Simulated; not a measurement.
**Two inputs for NaP₂H₅O₆**

Cell: a computed structure from the Materials Project (it need not be an observed phase), taken as it stands.

Space group Cc (No. 9); a = 10.4663, b = 5.9664, c = 9.8889 Å, β = 90.85°.

```
site  Wyckoff  site symmetry       x       y       z
  Na       4a              1  0.5025  0.4824  0.4902
  H3       4a              1  0.6659  0.0022  0.9559
  H5       4a              1  0.3315  0.9973  0.0407
  H7       4a              1  0.8237  0.8453  0.2316
  H8       4a              1  0.6632  0.3127  0.2299
 H11       4a              1  0.4833  0.1573  0.7759
 P13       4a              1  0.6626  0.9941  0.0971
 P15       4a              1  0.3266  0.9945  0.8990
 O17       4a              1  0.8037  0.9349  0.1390
 O18       4a              1  0.6312  0.2432  0.1360
 O19       4a              1  0.5638  0.8273  0.1434
 O23       4a              1  0.1948  0.0767  0.8541
 O24       4a              1  0.3640  0.7600  0.8520
 O25       4a              1  0.4352  0.1730  0.8652
```

One atom of each set is listed; the run and its k-mesh use a cell of 28 atoms with edges of 6.02, 6.02, 9.89 Å.

Reference run. Method: Kohn–Sham DFT, PBE, plane waves and PAW, scalar-relativistic, 420 eV cutoff, Γ-centred 4×4×2 k-points, Fermi–Dirac smearing 0.02 eV.

Q: The input is changed as follows: `hamiltonian.dispersion`: not typed → d3bj; `scf.lower_state_search`: not typed → light; `basis.ecutrho_ratio`: not typed → 9. What happens to V_zz (10²¹ V/m²) and η?

A: 

| site | V_zz reference | η reference | V_zz changed | η changed |
| --- | --- | --- | --- | --- |
| H5 | 1.72 | 0.02 | 1.72 | 0.02 |
| H7 | 1.28 | 0.13 | 1.28 | 0.13 |
| H8 | 1.43 | 0.11 | 1.44 | 0.11 |
| H11 | 2.20 | 0.10 | 2.22 | 0.10 |
| P13 | -4.02 | 0.91 | -4.02 | 0.91 |
| P15 | 4.20 | 0.43 | 4.21 | 0.42 |
| O17 | 10.50 | 0.74 | 10.51 | 0.74 |
| O18 | 10.63 | 0.78 | 10.63 | 0.78 |
| O19 | 7.92 | 0.37 | 7.93 | 0.37 |
| O23 | 8.24 | 0.47 | 8.24 | 0.47 |
| O24 | 8.40 | 0.41 | 8.40 | 0.41 |
| O25 | 11.27 | 0.85 | 11.28 | 0.85 |

No V_zz moves by more than 0.02. In per cent, |V_zz| changes by 0 to +1 on H, 0 on P, 0 on O (all sites that start above 0.5). The table leaves out 2 of the 14 sites, with |V_zz| up to 1.75; their tensors move by 0.01 at most along any direction. The statements above cover all sites. The dispersion term itself leaves the density as it is. SCF iterations: 8 and 8.

Cost: of two timed runs behind this (inputs of 28 atoms), the shorter took 57 s of wall time and the longer 64 s, on one thread of Arm Neoverse V1. Launch command: `dft run input.yaml --threads 1 --pin off --max-ram 2560MiB --backend cpu --events-out ev --progress --plain --runs-dir out`. The hosts were shared with other jobs. The program was a development build.
